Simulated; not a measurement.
## AlN: pressure and energy above lowest point against volume scale

Results calculated with an electronic-structure code, not measured. Free energy against uniform scaling of the volume at fixed shape and fractions; periodic cell, basis, potentials, k mesh and filling as listed.

The cell before it is scaled or strained (space group P6_3/mmc, No. 194):
```
CELL_PARAMETERS angstrom
3.31210 0.00000 0.00000
-1.65610 2.86840 0.00000
0.00000 0.00000 4.18760
ATOMIC_POSITIONS crystal
Al 0.33333 0.66667 0.75000
Al 0.66667 0.33333 0.25000
N 0.33333 0.66667 0.25000
N 0.66667 0.33333 0.75000
```

Settings of every row: functional r2SCAN; dispersion none; potentials PAW; wave cutoff 517.02 eV; density cutoff 2068.1 eV; k mesh 12x12x6; k shift 0x0x0; occupations fixed; smearing width 0 eV; spin none; SCF threshold exponent -9.

Limits: stress loosely converged; the cell comes from a prototype or a list of computed structures and needn't be the stable phase.

| row | volume scale | V (Å³/atom) | pressure (GPa) | energy above lowest point (meV/atom) |
| --- | --- | --- | --- | --- |
| 1 | 0.88 | 8.752 | 28.93 | 77.9 |
| 2 | 0.92 | 9.15 | 15.27 | 23.6 |
| 3 | 0.96 | 9.548 | 4.1 | 0 |
| 4 | 1 | 9.946 | -5.06 | 1.6 |
| 5 | 1.04 | 10.344 | ? | ? |
| 6 | 1.08 | 10.742 | -18.72 | 62.9 |
| 7 | 1.12 | 11.14 | -23.74 | 115.8 |

Question: what pressure and energy above lowest point should row 5 give?

Worked fit of pressure. Take u = (V_r/V)^(2/3) − 1 with V_r = 9.747 Å³ an atom, which is twice the finite (Eulerian) strain; such expansions in the strain, on which the Birch-Murnaghan equation of state is built, carry the rest volume and the bulk modulus. The shown rows have u = 0.07442, 0.04304, 0.01385, -0.01338, -0.06275, -0.0852. Least squares give pressure = −0.71 + 335.86 × u + 806.3 × u² + 434 × u³ GPa; a parabola predicts inner rows, each left out in turn, worse (root mean square 0.066 against 0.0054 GPa). All shown rows lie on it to the printed digit. The pressure vanishes at u = 0.0021, or V = 9.716 Å³ an atom, and there the bulk modulus at fixed shape and fractions is B = −V dP/dV = (2/3)(1 + u) dP/du = 227 GPa. Letting shape and atoms relax would as a rule lower it, by much in layered, chain or molecular crystals. The withheld row has u = -0.03886, so the fit gives −0.71 + 335.86 × (-0.03886) + 806.3 × (-0.03886)² + 434 × (-0.03886)³ = -12.57 GPa.

The calculation gave -12.57 GPa. The fit meets it to the printed digit.

Worked fit of energy above lowest point. Take u = (V_r/V)^(2/3) − 1 with V_r = 9.747 Å³ an atom, which is twice the finite (Eulerian) strain; such expansions in the strain, on which the Birch-Murnaghan equation of state is built, carry the rest volume and the bulk modulus. The shown rows have u = 0.07442, 0.04304, 0.01385, -0.01338, -0.06275, -0.0852. Least squares give energy above lowest point = −2.03 − 65.4 × u + 15383 × u² − 966 × u³ meV/atom; a parabola predicts inner rows, each left out in turn, worse (root mean square 0.15 against 0.033 meV/atom). All shown rows lie on it to the printed digit. Its lowest point lies at u = 0.0021, or V = 9.716 Å³ an atom, and the curvature there gives the bulk modulus at fixed shape and fractions, B = (4/9)(1 + u)² E″(u)/V = 226 GPa. Letting shape and atoms relax would as a rule lower it, by much in layered, chain or molecular crystals. The withheld row has u = -0.03886, so the fit gives −2.03 − 65.4 × (-0.03886) + 15383 × (-0.03886)² − 966 × (-0.03886)³ = 23.8 meV/atom.

The calculation gave 23.8 meV/atom. The fit meets it to the printed digit.

Run times: 7 timed runs behind this (inputs of 4 atoms) took 4.2 to 5.6 s of wall time each (median 4.8 s), on one thread of Arm Neoverse V2. The hosts were shared with other jobs. The program was a development build.
